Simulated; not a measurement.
Zn₂SeS: the gap against volume

Zn₂SeS, P-4m2, a = 3.950 Å, c = 5.587 Å. The structure is a Materials Project entry; whether it is the stable form wasn't checked. The program: PBE, PAW, 420 eV, Γ-centred 8×8×6 mesh on 4 atoms, Gaussian smearing 0.02 eV; no spin polarisation. Shape and atoms are relaxed at each volume; x = ln(V/V0) with V0 = 21.795 Å³/atom. The gap is read at the mesh points alone.

```tsv
x	gap y (eV)
-0.1278	1.979
-0.0943	1.853
-0.0619	1.727
-0.0305	1.603
0.0000	1.484
0.0296	1.369
0.0583	1.260
0.0953	?
```

**Question.** Fit a straight line to the other rows, give the volume deformation potential of the gap and its pressure coefficient, and predict the missing gap. B0 = 62.5 GPa.

**Answer.** Means x = -0.03237, y = 1.6107; Σ(Δx)² = 0.02693, ΣΔxΔy = -0.1045; the slope is their ratio. y = 1.4851 − 3.8801 x. The slope is the deformation potential a = dE_g/d ln V = -3.88 eV, and dE_g/dP = −a/B0 = 62.1 meV/GPa. At x = 0.0953 the fit asked for gives 1.115 eV. The run gave 1.123 eV, so the fit is 0.008 eV too low, 0.93 % of the span of the series, against an rms of 0.001 eV on the fitted rows. The row lies outside the fitted range. With a term in x² added, a fit to the same known rows predicts 1.114 eV, no real gain.

Spin-orbit coupling is left out; it would lift a valence top of Se p states by 0.1 to 0.15 eV. Semilocal functionals give gaps under the measured ones; changes of the gap mostly carry over better.

Wall-clock times with 4 atoms in the input, where recorded: PBE fixed-volume relaxation (7 runs), 45 to 57 s each; PBE cell relaxation, 72 s. They ran on one thread of Arm Neoverse V1. Launch command: `dft run input.yaml --threads 1 --pin off --max-ram 2560MiB --backend cpu --events-out ev --progress --plain --runs-dir out`. The times give a sense of scale, and aren't a controlled comparison. The hosts were shared, and the program was a development build.
